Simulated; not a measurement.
# CuPd (Skaergaardite) (Pm-3m): notebook

The runs below take CuPd (Skaergaardite) through single point, equation of state, with LDA.

All numbers are computed with an electronic-structure code; they aren't measurements. Logs are shortened: lines on timing, memory, paths and dates and some standing lists are left out, and cuts for length are marked.

### Step 1. The structure

The structure is cubic, space group Pm-3m (No. 221). The conventional cell has a = 2.988 Å, b = 2.988 Å, c = 2.988 Å, α = 90.00°, β = 90.00°, γ = 90.00°. Pd (site symmetry m-3m) is surrounded by 8 Cu at 2.59 Å. Around Cu (site symmetry m-3m) lie 8 Pd at 2.59 Å.

### Step 2. Single point, LDA, 12.54 Å³/atom (volume scaled by 0.94)

input.yaml

```yaml
crystal:
  lattice:
    - [2.9270032928, 0.0, 0.0]
    - [0.0, 2.9270032928, 0.0]
    - [0.0, 0.0, 2.9270032928]
  atoms:
    - { symbol: Pd, position: [0.5, 0.5, 0.5] }
    - { symbol: Cu, position: [0.0, 0.0, 0.0] }
hamiltonian:
  xc: lda
  pseudopotentials: { kind: paw }
kpoints:
  mp_grid: { grid: [9, 9, 9] }
scf:
  occupations: { method: fermi_dirac, width: 0.05 }
output:
  forces: true
  stress: true
  eigenvalues: true
```

Potentials or basis: built-in PAW.

On the command line:

```console
dft run input.yaml --threads 2 --pin off --max-ram 5632MiB --backend cpu --events-out ev --progress --plain --runs-dir out
```

The program printed:

```text
Warning: RAYON_NUM_THREADS=2 ignored (pool sized by the plan → 2); use --threads N
Engine: dft, aarch64-unknown-linux-gnu
Pseudopotentials: kind: paw
Pseudopotential: Pd, paw, valence charge 18, recommended cutoff 420 eV (normal), Pd.paw
Pseudopotential: Cu, paw, valence charge 19, recommended cutoff 420 eV (normal), Cu.paw
Functional definition: SPW92
  exchange = slater_x
  correlation = pw_c
Crystal: 2 atoms, lattice volume = 25.077 Å³
Basis set: ecut = 420 eV, 461 PW (Γ)
Bands: 23, of which v1, the nominal top of the filled ones, is band 19 counted from 1 (18 counted from 0)
Symmetry: 48 space group operations
Space group: Pm-3m (ITA 221), of the structure as read, at distance tolerance 2.9e-5 Å
k-points: 35 of 729
Non-local potential: Pd, projectors of the file, l = 0: 2, l = 1: 2, l = 2: 2, l = 3: 1
Non-local potential: Cu, projectors of the file, l = 0: 3, l = 1: 2, l = 2: 3, l = 3: 1
PAW form: soft (Blöchl's): semilocal exchange-correlation on the pseudo side does not see the compensation charge
PAW frozen core: Pd, regenerated for the run's functional, and the local potential with it (the file was generated under x = pbe(κ = 0.804, μ = 0.2195149727645171), c = pbe(β = 0.06672455060314922))
PAW frozen core: Cu, regenerated for the run's functional, and the local potential with it (the file was generated under x = pbe(κ = 0.804, μ = 0.2195149727645171), c = pbe(β = 0.06672455060314922))
PAW one-centre angular grid: Pd, 590 points (default); XC on 64 Gauss nodes
PAW one-centre angular grid: Cu, 590 points (default); XC on 64 Gauss nodes
Initial density: superposition of atomic densities (neutral atoms: chi_scale 0, normalization atom), corrected by the library's trained network
Initial wavefunctions: pseudopotential atomic-orbital guess
Functional: x = slater, c = lda
SCF iter   1: F=—  HF=-13400.524913 eV  |F-HF|=—  |Δ(HF+E_count)|=         —  Δρ=1.66e-2  dr2=3.66e-2  ethr=1.77e-3  ⟨swp⟩=5.9  Hψ=3409  notcnv=0
preconditioner: auto → none  [metal: Δε(μ)=0.041 eV  Ē_g=11.140 eV  σ=0.050 eV  W_gap=0.20  n_scr=6 (ndim 8)  ℏωp=34.0 eV  f_vac=0.000  D(μ)=1.72/eV (n_scr^D=18)  sad-step TF]
SCF iter   2: F=—  HF=-13400.517309 eV  |F-HF|=—  |Δ(HF+E_count)|=   7.60e-3  Δρ=5.83e-3  dr2=8.68e-3  ethr=9.88e-5  ⟨swp⟩=2.1  Hψ=1502  notcnv=0  defer=7
SCF iter   3: F=—  HF=-13400.515599 eV  |F-HF|=—  |Δ(HF+E_count)|=   1.71e-3  Δρ=1.38e-3  dr2=2.38e-4  ethr=2.35e-5  ⟨swp⟩=2.5  Hψ=1238  notcnv=0  defer=7
SCF iter   4: F=—  HF=-13400.515532 eV  |F-HF|=—  |Δ(HF+E_count)|=   6.72e-5  Δρ=4.35e-4  dr2=3.42e-5  ethr=6.43e-7  ⟨swp⟩=1.7  Hψ=1089  notcnv=0  defer=7
SCF iter   5: F=—  HF=-13400.515522 eV  |F-HF|=—  |Δ(HF+E_count)|=   9.43e-6  Δρ=4.33e-5  dr2=1.32e-7  ethr=9.23e-8  ⟨swp⟩=1.3  Hψ=834  notcnv=0  defer=7
SCF iter   6: F=-13400.515522 eV  HF=-13400.515522 eV  |F-HF|=2.37e-9  |Δ(HF+E_count)|=   4.71e-8  Δρ=3.41e-6  dr2=2.10e-9  ethr=2.70e-10  ⟨swp⟩=5.4  Hψ=3216  notcnv=0
SCF 1 converged in 6 iterations: F = -13400.515522 eV  dr2 = 2.10e-9
SCF converged after 6 iterations
Free energy (F): -13400.515522 eV
Harris-Foulkes:  -13400.515522 eV  (|F-HF|=2.37e-9)
Internal energy: -13400.501918 eV  (E = F + TS)
E sigma→0 (E₀):  -13400.508720 eV
Entropy (-TS):   -0.013605 eV (-6.802 meV/atom)
Fermi energy:    19.083504 eV
--- Per-component energies (eV) ---
  E_band       = -446.734509
  E_kinetic    = 816.805792
  E_local      = -5695.655983  (includes V_loc(G=0)·N_el)
  E_nonlocal   = 618.268089
  E_hartree    = 2463.808226
  E_xc         = -257.965292
  E_vxc        = -328.447531  (∫ρ·V_xc dr)
  E_paw        = -5216.909441  (= ΣΔE_a)
  E_vpaw       = -785.323957  (= ΣTr[D̂ρ^β])
  E_aug_tail   = 0.000412  (compensation charges beyond the density's cutoff)
  E_ewald      = -6129.984114
  E_core_change = 1.130394  (= ΣΔE_core)
  E_smearing   = -0.013605  (= −TS)
  E_closure    = 0.000000  (closes the sum)
  Σ components = -13400.515522   (vs F -13400.515522, Δ=0.00e0)
--- Forces (eV/Å), atoms counted from 1 ---
  atom   1  Pd     0.00000000    -0.00000000     0.00000000
  atom   2  Cu    -0.00000000    -0.00000000     0.00000000
  max |Σ_I F_I| component: 3.38e-29 eV/Å
--- Stress (GPa, compression-positive) ---
        0.640191      -0.000000       0.000000
       -0.000000       0.640191       0.000000
        0.000000       0.000000       0.640191
  P = ⅓ Tr σ = 0.6402 GPa (6.402 kbar)
--- Band table (eV; the first three rows and the last of 35) ---
  k-point 0: bands = ["-91.9368", "-64.6801", "-49.7557", "-49.7557", "-49.7557", "-30.4243", "-30.4243", "-30.4243", "10.7978", "14.1303", "14.1303", "16.4196", "16.4196", "16.4196", "17.8984", "17.8984", "18.9788", "18.9788", "18.9788", "28.2054", "28.2054", "28.2054", "35.7817"]
  k-point 1: bands = ["-91.9368", "-64.6792", "-49.7569", "-49.7555", "-49.7555", "-30.4384", "-30.4233", "-30.4233", "11.0475", "14.2326", "14.2612", "16.4179", "16.4179", "16.4873", "17.7892", "17.9417", "18.7365", "18.7365", "18.9031", "26.8689", "28.7250", "28.7250", "35.5556"]
  k-point 2: bands = ["-91.9366", "-64.6769", "-49.7601", "-49.7552", "-49.7552", "-30.4738", "-30.4208", "-30.4208", "11.7615", "14.5276", "14.5903", "16.4297", "16.4297", "16.6812", "17.4758", "18.0603", "18.1710", "18.1710", "18.6889", "24.3950", "30.1119", "30.1119", "35.0076"]
  k-point 34: bands = ["-91.9351", "-64.6568", "-49.7647", "-49.7646", "-49.7646", "-30.5167", "-30.5166", "-30.5166", "14.7404", "14.8818", "14.8818", "16.2006", "16.2006", "16.2137", "17.7623", "17.7623", "18.8331", "18.8331", "25.2014", "26.0994", "26.9394", "26.9394", "29.5116"]
```

It took 0.87 s on 2 threads of Arm Neoverse V2, shared host; peak memory 0.27 GiB.

What came out:

| Item | Value |
| --- | --- |
| Free energy | -13400.5155 eV |
| Pressure | 0.6 GPa |
| Band gap on the k mesh | none (metal or under the smearing width) |

Caveat: the PAW data sets come from PBE, with cores solved anew for the run's functional, which leaves a small shift of forces and pressure.

### Step 3. Single point, LDA, 12.81 Å³/atom (volume scaled by 0.96)

input.yaml: that of step 2 with these lines changed.

```diff
@@ -2,5 +2,5 @@
   lattice:
-    - [2.9270032928, 0.0, 0.0]
-    - [0.0, 2.9270032928, 0.0]
-    - [0.0, 0.0, 2.9270032928]
+    - [2.9476166712, 0.0, 0.0]
+    - [0.0, 2.9476166712, 0.0]
+    - [0.0, 0.0, 2.9476166712]
   atoms:
```

Potentials or basis: built-in PAW.

On the command line:

```console
dft run input.yaml --threads 2 --pin off --max-ram 5632MiB --backend cpu --events-out ev --progress --plain --runs-dir out
```

Run time: 0.88 s. Hardware: 2 threads of Arm Neoverse V2, shared host; peak memory 0.28 GiB.

Results (log left out):

```
Free energy            : -13400.5105 eV
Pressure               : -3.5 GPa
Band gap on the k mesh : none (metal or under the smearing width)
```

Caveat: the PAW data sets come from PBE, with cores solved anew for the run's functional, which leaves a small shift of forces and pressure.

### Step 4. Single point, LDA, 13.07 Å³/atom (volume scaled by 0.98)

input.yaml: that of step 3 with these lines changed.

```diff
@@ -2,5 +2,5 @@
   lattice:
-    - [2.9476166712, 0.0, 0.0]
-    - [0.0, 2.9476166712, 0.0]
-    - [0.0, 0.0, 2.9476166712]
+    - [2.9679457045, 0.0, 0.0]
+    - [0.0, 2.9679457045, 0.0]
+    - [0.0, 0.0, 2.9679457045]
   atoms:
```

On the command line:

```console
dft run input.yaml --threads 2 --pin off --max-ram 5632MiB --backend cpu --events-out ev --progress --plain --runs-dir out
```

Run time: 0.92 s. Hardware: 2 threads of Arm Neoverse V2, shared host; peak memory 0.28 GiB.

The run converged. Its results:

```
Free energy            : -13400.4925 eV
Pressure               : -7.2 GPa
Band gap on the k mesh : none (metal or under the smearing width)
```

Caveat: the PAW data sets come from PBE, with cores solved anew for the run's functional, which leaves a small shift of forces and pressure.

### Step 5. Single point, LDA, 13.34 Å³/atom

input.yaml: that of step 4 with these lines changed.

```diff
@@ -2,5 +2,5 @@
   lattice:
-    - [2.9679457045, 0.0, 0.0]
-    - [0.0, 2.9679457045, 0.0]
-    - [0.0, 0.0, 2.9679457045]
+    - [2.988, 0.0, 0.0]
+    - [0.0, 2.988, 0.0]
+    - [0.0, 0.0, 2.988]
   atoms:
@@ -19 +19,5 @@
   eigenvalues: true
+  write_density: true
+  write_potential: true
+  elf: true
+  volumetric_format: npy
```

On the command line:

```console
dft run input.yaml --threads 2 --pin off --max-ram 5632MiB --backend cpu --events-out ev --progress --plain --runs-dir out
```

It took 1.2 s on 2 threads of Arm Neoverse V2, shared host; peak memory 0.28 GiB.

Results (log left out):

| Property | Result |
| --- | --- |
| Free energy | -13400.4630 eV |
| Pressure | -10.4 GPa |
| Band gap on the k mesh | none (metal or under the smearing width) |

Caveat: the PAW data sets come from PBE, with cores solved anew for the run's functional, which leaves a small shift of forces and pressure.

### Step 6. Single point, LDA, 13.61 Å³/atom (volume scaled by 1.02)

input.yaml: that of step 5 with these lines changed.

```diff
@@ -2,5 +2,5 @@
   lattice:
-    - [2.988, 0.0, 0.0]
-    - [0.0, 2.988, 0.0]
-    - [0.0, 0.0, 2.988]
+    - [3.0077886562, 0.0, 0.0]
+    - [0.0, 3.0077886562, 0.0]
+    - [0.0, 0.0, 3.0077886562]
   atoms:
@@ -19,5 +19 @@
   eigenvalues: true
-  write_density: true
-  write_potential: true
-  elf: true
-  volumetric_format: npy
```

Potentials or basis: built-in PAW.

On the command line:

```console
dft run input.yaml --threads 2 --pin off --max-ram 5632MiB --backend cpu --events-out ev --progress --plain --runs-dir out
```

Wall time 1.1 s (2 threads of Arm Neoverse V2, shared host); peak memory 0.28 GiB.

It converged, with:

| Item | Value |
| --- | --- |
| Free energy | -13400.4236 eV |
| Pressure | -13.2 GPa |
| Band gap on the k mesh | none (metal or under the smearing width) |

Caveat: the PAW data sets come from PBE, with cores solved anew for the run's functional, which leaves a small shift of forces and pressure.

### Step 7. Single point, LDA, 13.87 Å³/atom (volume scaled by 1.04)

input.yaml: that of step 6 with these lines changed.

```diff
@@ -2,5 +2,5 @@
   lattice:
-    - [3.0077886562, 0.0, 0.0]
-    - [0.0, 3.0077886562, 0.0]
-    - [0.0, 0.0, 3.0077886562]
+    - [3.0273202986, 0.0, 0.0]
+    - [0.0, 3.0273202986, 0.0]
+    - [0.0, 0.0, 3.0273202986]
   atoms:
```

On the command line:

```console
dft run input.yaml --threads 2 --pin off --max-ram 5632MiB --backend cpu --events-out ev --progress --plain --runs-dir out
```

It took 1 s on 2 threads of Arm Neoverse V2, shared host; peak memory 0.29 GiB.

The run converged. Its results:

```yaml
Free_energy: -13400.3754 eV
Pressure: -15.7 GPa
Band_gap_on_the_k_mesh: none (metal or under the smearing width)
```

Caveat: the PAW data sets come from PBE, with cores solved anew for the run's functional, which leaves a small shift of forces and pressure.

### Step 8. Single point, LDA, 14.14 Å³/atom (volume scaled by 1.06)

input.yaml: that of step 7 with these lines changed.

```diff
@@ -2,5 +2,5 @@
   lattice:
-    - [3.0273202986, 0.0, 0.0]
-    - [0.0, 3.0273202986, 0.0]
-    - [0.0, 0.0, 3.0273202986]
+    - [3.0466031134, 0.0, 0.0]
+    - [0.0, 3.0466031134, 0.0]
+    - [0.0, 0.0, 3.0466031134]
   atoms:
```

On the command line:

```console
dft run input.yaml --threads 2 --pin off --max-ram 5632MiB --backend cpu --events-out ev --progress --plain --runs-dir out
```

Run time: 0.91 s. Hardware: 2 threads of Arm Neoverse V2, shared host; peak memory 0.28 GiB.

The run converged. Its results:

- Free energy: -13400.3196 eV
- Pressure: -17.8 GPa
- Band gap on the k mesh: none (metal or under the smearing width)

Caveat: the PAW data sets come from PBE, with cores solved anew for the run's functional, which leaves a small shift of forces and pressure.

### Step 9. Equation of state, LDA

Potentials or basis: built-in PAW.

This step only gathers the single runs of the series.

Results:

| Item | Value |
| --- | --- |
| Equilibrium volume | 12.58 Å³/atom (rough: see the caveat) |
| Bulk modulus | 207 GPa (rough) |

Energy against volume, from the lowest point:
```tsv
volume (Å³/atom)	energy (meV/atom)
12.538	0.00
12.805	2.49
13.072	11.52
13.339	26.25
13.605	45.97
13.872	70.07
14.139	97.96
```

Caveat: the minimum lies near or beyond the end of the volumes run.
